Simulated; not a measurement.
# TiGa3 (I4/mmm)

Level of theory: DFT PBE, scalar-relativistic, plane waves, PAW.

Settings: cutoff 420 eV, Γ-centred mesh 16×16×16 on the computed 4-atom cell, Gaussian smearing of 0.10 eV; no spin polarisation.

The structure is relaxed at this level of theory with its symmetry kept. Whether it is the stable form of this composition wasn't checked.

```
Ti Ga
1.0
    -1.90068    1.90068    4.41114
     1.90068   -1.90068    4.41114
     1.90068    1.90068   -4.41114
Ti Ga
1 3
Cartesian
  0.0000 0.0000 0.0000
  0.0000 0.0000 4.4111
  0.0000 1.9007 2.2056
  1.9007 0.0000 2.2056
```

| Property | Result |
| --- | --- |
| Space group | I4/mmm (No. 139) |
| Volume per atom | 15.94 Å³ |
| Formation energy from the elements' standard states (uncorrected) | -0.371 eV/atom |
| Kohn–Sham band gap | none (metal) |
| Density of states at the Fermi level | 1.45 states/eV per cell |
| Löwdin character within 0.5 eV of the Fermi level | Ti 3d 70 %, Ga 4p 25 % |
| Bulk modulus | 99 GPa |
| Its pressure derivative | 4.7 |
| Bader charges (e) | Ti (1 in the cell) 1.09, Ga (1 in the cell) -0.43, Ga (2 in the cell) -0.33 |

Cost: 9 runs of about 21 core-minutes in all, on Arm Neoverse V1 (shared hosts).